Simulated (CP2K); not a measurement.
Wanted: the native input for a CP2K 2026.2 run.

```yaml
Task: single point
Functional: TPSS
Potentials_or_basis: GTH_POTENTIALS Th GTH-PBE-q12; POTENTIAL_UZH Te GTH-PBE-q6; DZVP-MOLOPT-SR-GTH, DZVP-MOLOPT-PBE-GTH basis
Density_cutoff: 9184 eV
k_mesh: 7 × 7 × 7
Occupations: fermi-dirac, width 0.05 eV
Spin: no spin polarisation
SCF_solver: diagonalisation with k points
Quickstep_method: GPW
EPS_DEFAULT: 1.0E-9
EPS_SCF: 1.0E-6
MAX_SCF: 100
SCF_GUESS: ATOMIC
k_points_reduced_by_the_point_group: yes
Mesh_centred_on_Gamma: yes
CHOLESKY: OFF
EPS_EIGVAL: 1.0E-7
MIXING_METHOD: BROYDEN_MIXING
MIXING_ALPHA: 0.4
NBUFFER: 8
NGRIDS: 5
Basis_sets: Th DZVP-MOLOPT-SR-GTH-q12, Te DZVP-MOLOPT-PBE-GTH-q6
Potentials: Th GTH-PBE-q12 of GTH_POTENTIALS, Te GTH-PBE-q6 of POTENTIAL_UZH
ADDED_MOS: "[15]"
REL_CUTOFF_Ry: 60 Ry
MIXING_BETA_1/bohr: 1.5 1/bohr
CUTOFF_of_the_grids: 675 Ry
```

The system is ThTe.

```
CELL_PARAMETERS angstrom
3.83800 0.00000 0.00000
0.00000 3.83800 0.00000
0.00000 0.00000 3.83800
ATOMIC_POSITIONS crystal
Th 0.50000 0.50000 0.50000
Te 0.00000 0.00000 0.00000
```

These files were run (other wordings do the same):

thte_scf.inp

```
&GLOBAL
  PROJECT thte_scf
  RUN_TYPE ENERGY_FORCE
  PRINT_LEVEL LOW
&END GLOBAL
&FORCE_EVAL
  METHOD QS
  STRESS_TENSOR ANALYTICAL
  &DFT
    BASIS_SET_FILE_NAME BASIS_MOLOPT_PSI
    BASIS_SET_FILE_NAME BASIS_MOLOPT_UZH
    POTENTIAL_FILE_NAME GTH_POTENTIALS
    &MGRID
      CUTOFF 675
      REL_CUTOFF 60
      NGRIDS 5
    &END MGRID
    &QS
      METHOD GPW
      EPS_DEFAULT 1.0E-9
    &END QS
    &KPOINTS
      SCHEME MONKHORST-PACK 7 7 7
      GAMMA_CENTERED T
      SYMMETRY T
      SYMMETRY_BACKEND SPGLIB
    &END KPOINTS
    &SCF
      SCF_GUESS ATOMIC
      EPS_SCF 1.0E-6
      MAX_SCF 100
      ADDED_MOS 15
      CHOLESKY OFF
      EPS_EIGVAL 1.0E-7
      &DIAGONALIZATION ON
        ALGORITHM STANDARD
      &END DIAGONALIZATION
      &MIXING ON
        METHOD BROYDEN_MIXING
        ALPHA 0.4
        BETA 1.5
        NBUFFER 8
      &END MIXING
      &SMEAR ON
        METHOD FERMI_DIRAC
        ELECTRONIC_TEMPERATURE [K] 580.226
      &END SMEAR
    &END SCF
    &XC
      &XC_FUNCTIONAL
        &MGGA_X_TPSS
        &END MGGA_X_TPSS
        &MGGA_C_TPSS
        &END MGGA_C_TPSS
      &END XC_FUNCTIONAL
    &END XC
    &PRINT
      &KPOINTS ON
      &END KPOINTS
      &MULLIKEN ON
      &END MULLIKEN
      &MO ON
        ENERGIES T
        OCCUPATION_NUMBERS T
        &EACH
          QS_SCF 0
        &END EACH
        ADD_LAST NUMERIC
      &END MO
    &END PRINT
  &END DFT
  &SUBSYS
    &CELL
      A 3.8380000000 0.0000000000 0.0000000000
      B 0.0000000000 3.8380000000 0.0000000000
      C 0.0000000000 0.0000000000 3.8380000000
      PERIODIC XYZ
    &END CELL
    &COORD
      SCALED
      Th  0.5000000000 0.5000000000 0.5000000000
      Te  0.0000000000 0.0000000000 0.0000000000
    &END COORD
    &KIND Th
      BASIS_SET DZVP-MOLOPT-SR-GTH-q12
      POTENTIAL GTH-PBE-q12
    &END KIND
    &KIND Te
      BASIS_SET DZVP-MOLOPT-PBE-GTH-q6
      POTENTIAL GTH-PBE-q6
      POTENTIAL_FILE_NAME POTENTIAL_UZH
    &END KIND
    &PRINT
      &ATOMIC_COORDINATES ON
      &END ATOMIC_COORDINATES
      &CELL ON
      &END CELL
      &SYMMETRY ON
      &END SYMMETRY
    &END PRINT
  &END SUBSYS
  &PRINT
    &FORCES ON
    &END FORCES
    &STRESS_TENSOR ON
    &END STRESS_TENSOR
  &END PRINT
&END FORCE_EVAL
```

Potentials or basis: GTH_POTENTIALS Th GTH-PBE-q12; POTENTIAL_UZH Te GTH-PBE-q6; DZVP-MOLOPT-SR-GTH, DZVP-MOLOPT-PBE-GTH basis.

Run with:

```bash
$ OMP_NUM_THREADS=4 cp2k.psmp -i thte_scf.inp -o thte_scf.out
```

It gave:

```
Pressure               : 2.4 GPa
Band gap on the k mesh : none (metal or under the smearing width)
Mulliken charges       : Th -0.50; Te +0.50 e
```

Caveat: Mulliken charges move with the basis; the potentials were made for another functional, which shifts forces and pressure; spin-orbit coupling is left out, which moves the levels of the heavy elements; the basis of atomic orbitals isn't converged, which shifts pressures, moduli and gaps.

Wall time 2.5 min on 4 threads of Arm Neoverse N1, on a shared host, peak memory 0.49 GiB.
